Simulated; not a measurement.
Input and command of a calculation (plane waves; scalar-relativistic PAW potentials unless the input names others):

```yaml
crystal:
  lattice:
    - [3.9072701548, 0.0, 0.0]
    - [0.0, 3.9072701548, 0.0]
    - [-1.9536350774, 0.0, 1.8527545278]
  atoms:
    - { symbol: Rh, position: [0.0, 0.0, 0.0] }
    - { symbol: Rh, position: [0.5, 0.5, 0.0] }
basis:
  ecutwfc: 500
kpoints:
  mp_grid: { grid: [9, 9, 18] }
hamiltonian:
  xc: r2scan
scf:
  occupations: { method: gaussian, width: 0.1 }
  max_iter: 60
output:
  forces: true
  eigenvalues: true
  stress: true
total_charge: -6
```

```bash
dft run input.yaml --threads 8 --pin off --max-ram 20480MiB --backend cpu --events-out ev --progress --plain --runs-dir out
```

Abridged log:
```
Pseudopotentials: kind: paw
Pseudopotential: Rh, paw, valence charge 17, recommended cutoff 500 eV (meta_gga)
Functional definition: r2SCAN
Crystal: 2 atoms, lattice volume = 28.286 Å³
Basis set: ecut = 500 eV, 695 PW (Γ), exchange–correlation on 120×120×80 points (64 copies of the dense FFT grid, shifted against one another)
Bands: 24, of which v1, the nominal top of the filled ones, is band 20 counted from 1 (19 counted from 0)
Symmetry: 16 space group operations
Space group: I4/mmm (ITA 139), of the structure as read, at distance tolerance 3.0e-5 Å
k-points: 250 of 1458
Initial density: superposition of atomic densities (neutral atoms scaled as one to the charged cell's electrons: chi_scale 0, normalization atom), corrected by the library's trained network
Initial wavefunctions: pseudopotential atomic-orbital guess
Functional: x = r2scan, c = r2scan; τ floored in thin density (d = 2e-4 eV/Å³)
SCF iter   1: F=—  HF=-12731.647058 eV  |F-HF|=—  |Δ(HF+E_count)|=         —  Δρ=7.78e-1  dr2=1.44e2  dr2_τ=3.92e0  ethr=1.77e-3  ⟨swp⟩=5.6  Hψ=27621  notcnv=0
SCF iter   2: F=—  HF=-12684.096205 eV  |F-HF|=—  |Δ(HF+E_count)|=    4.76e1  Δρ=2.39e-1  dr2=1.43e1  dr2_τ=1.56e0  ethr=1.77e-3  ⟨swp⟩=4.1  Hψ=21288  notcnv=0  defer=2
SCF iter   3: F=—  HF=-12684.097423 eV  |F-HF|=—  |Δ(HF+E_count)|=   1.22e-3  Δρ=4.48e-2  dr2=2.11e-1  dr2_τ=6.32e-2  ethr=1.77e-3  ⟨swp⟩=3.9  Hψ=17437  notcnv=0  defer=6
SCF iter   4: F=—  HF=-12685.296879 eV  |F-HF|=—  |Δ(HF+E_count)|=    1.20e0  Δρ=1.06e-2  dr2=2.10e-2  dr2_τ=1.28e-2  ethr=5.28e-4  ⟨swp⟩=2.9  Hψ=13702  notcnv=0  defer=2
SCF iter   5: F=—  HF=-12685.308474 eV  |F-HF|=—  |Δ(HF+E_count)|=   1.16e-2  Δρ=3.24e-3  dr2=1.78e-3  dr2_τ=8.74e-5  ethr=5.25e-5  ⟨swp⟩=2.1  Hψ=9696  notcnv=0  defer=2
SCF iter   6: F=—  HF=-12685.309858 eV  |F-HF|=—  |Δ(HF+E_count)|=   1.38e-3  Δρ=7.76e-4  dr2=1.51e-4  dr2_τ=1.01e-5  ethr=4.46e-6  ⟨swp⟩=2.1  Hψ=9361  notcnv=0  defer=2
SCF iter   7: F=—  HF=-12685.309871 eV  |F-HF|=—  |Δ(HF+E_count)|=   1.32e-5  Δρ=1.22e-4  dr2=4.13e-6  dr2_τ=4.62e-8  ethr=3.78e-7  ⟨swp⟩=2.0  Hψ=8540  notcnv=0  defer=2
SCF iter   8: F=—  HF=-12685.309867 eV  |F-HF|=—  |Δ(HF+E_count)|=   3.60e-6  Δρ=1.91e-5  dr2=4.82e-8  dr2_τ=7.13e-9  ethr=2.50e-10  ⟨swp⟩=5.1  Hψ=32244  notcnv=0
SCF iter   9: F=-12685.309867 eV  HF=-12685.309867 eV  |F-HF|=1.87e-10  |Δ(HF+E_count)|=   4.82e-8  Δρ=2.08e-6  dr2=9.56e-10  dr2_τ=1.19e-10  ethr=1.20e-10  ⟨swp⟩=2.0  Hψ=20257  notcnv=0
SCF 1 converged in 9 iterations: F = -12685.309867 eV  dr2 = 9.56e-10
SCF converged after 9 iterations
Free energy (F): -12685.309867 eV
Harris-Foulkes:  -12685.309867 eV  (|F-HF|=1.87e-10)
Internal energy: -12685.308183 eV  (E = F + TS)
E sigma→0 (E₀):  -12685.309025 eV
Entropy (-TS):   -0.001684 eV (-0.842 meV/atom)
Fermi energy:    29.724470 eV
--- Forces (eV/Å), atoms counted from 1 ---
  atom   1  Rh     0.00000000     0.00000000     0.00000000
  atom   2  Rh     0.00000000     0.00000000     0.00000000
--- Stress (GPa, compression-positive) ---
       52.279418       0.000000       0.000000
        0.000000      52.279407       0.000000
        0.000000       0.000000      56.635275
  P = ⅓ Tr σ = 53.7314 GPa (537.314 kbar)
```

Problem. Find the fault.

Solution. The fault is a net charge on a solid that should be neutral, 6 electrons a cell too many, offset by a uniform background, so that energy and pressure hang on that convention (total_charge: not typed → -6, the first being the value of the sound run). Setting it back cures it. The run converged all the same, with a total energy on another zero, pressure 53.73 GPa (with the neutralising background of the charged cell), largest force 0.000 eV/Å, no gap on the mesh, so convergence alone doesn't show that an input is right. A reference run from the same start on usual settings converged with pressure -7.58 GPa, largest force 0.000 eV/Å, no gap on the mesh.

Time: 9.1 s on 8 threads of AMD EPYC (Zen 3), with other jobs on the host, peak memory 0.57 GiB.